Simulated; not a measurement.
Crystal: EuAl2Ge2.

```
Eu Ge Al
1.0
     4.21400    0.00000    0.00000
    -2.10700    3.64943    0.00000
     0.00000    0.00000    7.32000
Eu Ge Al
1 2 2
Direct
  0.00000 0.00000 0.00000
  0.66667 0.33333 0.73160
  0.33333 0.66667 0.26840
  0.66667 0.33333 0.36170
  0.33333 0.66667 0.63830
```

Alike in all runs: program unnamed; functional PBE; potentials or basis built-in PAW; cutoff 420 eV (not typed: the program's choice for these potentials); k mesh 7 × 7 × 4; occupations fermi-dirac, width 0.05 eV.

Starts and where they ended:

| start | free energy over the lowest (meV/atom) | net moment (μB) | site or absolute moments (μB) | gap |
| --- | --- | --- | --- | --- |
| collinear spin, random start of up to 3.92 μB | 0.0 | -6.88 | Eu -6.73; Ge +0.03; Al +0.01 | none (metal or under the smearing width) |
| no spin polarisation | 1402.3 | - | - | none (metal or under the smearing width) |
| collinear spin, ferromagnetic start of up to 7 μB | 0.0 | 6.88 | Eu +6.73; Ge -0.03; Al -0.01 | none (metal or under the smearing width) |

Allowing spin polarisation gains 1402 meV/atom. A still lower state may exist.

Caveats: without U or exact exchange the f levels are misplaced, which can close gaps and shift moments and volumes; spin-orbit coupling is left out, which moves the levels of the heavy elements (some runs).

Time and hardware: 3 timed runs behind this (PBE single point; inputs of 5 atoms) took 6.8 to 13 s of wall time each, on 2 threads of Intel Xeon Platinum 8488C (Sapphire Rapids). Launch command: `dft run input.yaml --threads 2 --pin off --max-ram 5632MiB --backend cpu --events-out ev --progress --plain --runs-dir out`. The hosts were shared, and the program was a development build.
